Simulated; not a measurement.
## Sensitivity of the gradients in Sr₄Al₆WO₁₆ to the input

This input was run with an electronic-structure code:

```yaml
crystal:
  lattice:
    - [-4.71, 4.71, 4.71]
    - [4.71, -4.71, 4.71]
    - [4.71, 4.71, -4.71]
  atoms:
    - { symbol: Sr, position: [0.4846774028, 0.4846774028, 0.4846774028] }
    - { symbol: Sr, position: [0.0, 0.0, 0.5153225972] }
    - { symbol: Sr, position: [0.5153225972, 0.0, 0.0] }
    - { symbol: Sr, position: [0.0, 0.5153225972, 0.0] }
    - { symbol: Al, position: [0.5, 0.25, 0.75] }
    - { symbol: Al, position: [0.5, 0.75, 0.25] }
    - { symbol: Al, position: [0.75, 0.5, 0.25] }
    - { symbol: Al, position: [0.25, 0.5, 0.75] }
    - { symbol: Al, position: [0.25, 0.75, 0.5] }
    - { symbol: Al, position: [0.75, 0.25, 0.5] }
    - { symbol: W, position: [0.0, 0.0, 0.0] }
    - { symbol: O, position: [0.6525379753, 0.3213969212, 0.6525379753] }
    - { symbol: O, position: [0.6688589459, 0.0, 0.3474620247] }
    - { symbol: O, position: [0.3474620247, 0.0, 0.6688589459] }
    - { symbol: O, position: [0.3311410541, 0.6786030788, 0.3311410541] }
    - { symbol: O, position: [0.6525379753, 0.6525379753, 0.3213969212] }
    - { symbol: O, position: [0.3474620247, 0.6688589459, 0.0] }
    - { symbol: O, position: [0.6688589459, 0.3474620247, 0.0] }
    - { symbol: O, position: [0.3311410541, 0.3311410541, 0.6786030788] }
    - { symbol: O, position: [0.3213969212, 0.6525379753, 0.6525379753] }
    - { symbol: O, position: [0.0, 0.3474620247, 0.6688589459] }
    - { symbol: O, position: [0.0, 0.6688589459, 0.3474620247] }
    - { symbol: O, position: [0.6786030788, 0.3311410541, 0.3311410541] }
    - { symbol: O, position: [0.7815898611, 0.7815898611, 0.7815898611] }
    - { symbol: O, position: [0.0, 0.0, 0.2184101389] }
    - { symbol: O, position: [0.2184101389, 0.0, 0.0] }
    - { symbol: O, position: [0.0, 0.2184101389, 0.0] }
kpoints:
  mp_grid: { grid: [4, 4, 4] }
scf:
  occupations: { method: fermi_dirac, width: 0.02 }
hamiltonian:
  xc: pbe
  pseudopotentials: { kind: paw }
  dispersion: d3bjatm
output:
  forces: true
  stress: true
  populations: true
  efg:
    quadrupole_moments_barn: { Sr: 0.305, Al: 0.1466, O: -0.02558 }
    contact_densities: true
  write_density: true
  write_potential: true
  elf: true
  volumetric_format: npy
total_charge: -1
```

It converged. Of its output the block on the nuclei alone is shown, without the SCF iterations, energies, forces and stress (one atom of each set):

```
--- PAW observables at the nuclei: V_zz in 10²¹ V/m², potentials from the cell's mean, atoms counted from 1 ---
  atom   1  Sr V_zz =    +6.900170   η = 0.0000   by run symmetry: allowed   C_q = +50.8878 MHz
            electrostatic potential = -5507.493223 V   contact ρ = 401065.797791 e/Å³
  atom   5  Al V_zz =    +1.872133   η = 0.0000   by run symmetry: allowed   C_q = +6.6363 MHz
            electrostatic potential = -1229.148402 V   contact ρ = 10080.436123 e/Å³
  atom  11  W  V_zz =    +0.000000   η = 0.0000   by run symmetry: forbidden
            electrostatic potential = -14798.884165 V   contact ρ = 8822217.650926 e/Å³
  atom  12  O  V_zz =    +2.394221   η = 0.6313   by run symmetry: allowed   C_q = -1.4809 MHz
            electrostatic potential = -621.910307 V   contact ρ = 2154.835830 e/Å³
  atom  24  O  V_zz =    +0.691605   η = 0.0000   by run symmetry: allowed   C_q = -0.4278 MHz
            electrostatic potential = -621.245353 V   contact ρ = 2159.622187 e/Å³
```

Task: Can these gradients be trusted, and how do they compare with a run on standard settings?

Result: Only as results of these settings. Against the standard input the change is `total_charge`: not typed → -1; `hamiltonian.dispersion`: not typed → d3bjatm. A site carries the number of its first atom; V_zz in 10²¹ V/m².

```json
{"site": "Sr", "V_zz standard": "8.98", "η standard": "0.00", "V_zz here": "6.90", "η here": "0.00"}
{"site": "Al", "V_zz standard": "1.89", "η standard": "0.00", "V_zz here": "1.87", "η here": "0.00"}
{"site": "O12", "V_zz standard": "2.27", "η standard": "0.72", "V_zz here": "2.39", "η here": "0.63"}
{"site": "O24", "V_zz standard": "0.95", "η standard": "0.00", "V_zz here": "0.69", "η here": "0.00"}
```

The largest change of V_zz is on Sr, from 8.98 to 6.90. In per cent, |V_zz| changes by -23 on Sr, +6 on O (all sites that start above 2). Sites without a gradient aren't listed. The dispersion term itself leaves the density as it is. The changed cell holds a charge of -1 on a uniform background, so it isn't the neutral crystal. It has an odd number of electrons and no spin polarisation, so the extra carrier is shared by both spins and spread out, where a real one carries spin and can localise. At these positions, which the reference run relaxed to, the changed run has forces up to 0.4 eV/Å, so its atoms aren't at their own equilibrium. The gap no longer holds the Fermi energy in the changed run, so its gradients also hang on the k-mesh and the smearing. New warnings: dispersion switch in reach.

On the reference run: At this cell the PBE pressure is 6 GPa, so with PBE the cell would grow if it were relaxed. Without spin–orbit coupling the gradients at and beside W can be off by some per cent, at some sites by more. The database positions were far from equilibrium, so the relaxed structure may not be the compound's real one.

Of two timed runs behind this (inputs of 27 atoms), the shorter took 44 s of wall time and the longer 2.4 min, on one thread of Intel Xeon Platinum 8488C (Sapphire Rapids). Launch command: `dft run input.yaml --threads 1 --pin off --max-ram 3072MiB --backend cpu --events-out ev --progress --plain --runs-dir out`. The hosts were shared, and the program was a development build.
